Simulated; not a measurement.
## TiNi: convergence with n extra bands

TiNi:

```
Ni Ti
1.0
     2.79989    0.00000    0.00000
    -0.00131    4.17109    0.00000
    -0.45186   -0.00906    4.64906
Ni Ti
2 2
Direct
  0.02096 0.24946 0.17805
  0.97904 0.75054 0.82195
  0.56461 0.74955 0.28832
  0.43539 0.25045 0.71168
```

The cell is a database's computed one.

| Property | Result |
| --- | --- |
| Program | unnamed code |
| Task | convergence study |
| Functional | PBEsol |
| Potentials or basis | JTH PAW |
| Cutoff | 2400 eV (not typed: the program's choice for these potentials) |
| k mesh | 8 × 6 × 5 |
| Occupations | gaussian, width 0.05 eV |
| Spin | collinear spin, ferromagnetic start |
| Starting moments | [1.0, 1.0, 1.0, 1.0] μB |

These are the settings of the first run; the series varies n extra bands, with any setting tied to it.

Hardware: 2 threads of Arm Neoverse V2 (shared host).

| n extra bands | energy less the tightest run, at zero smearing (meV/atom) | SCF cycles | CPU time (s) | peak memory (GiB) |
| --- | --- | --- | --- | --- |
| 2 | 0.00 | 15 | 420 | 3.4 |
| 4 | 0.00 | 13 | 380 | 3.5 |
| 8 | 0.00 | 14 | 430 | 3.8 |
| 16 | 0.00 | 14 | 470 | 4.5 |
| 32 | 0.00 | 14 | 620 | 4.4 |

Against the tightest run, the energy stays within 1 meV/atom from 2 on. The tightest run that finished is the yardstick and may itself not be fully converged.

Caveat, for the tightest run too: the starting moments weren't kept.
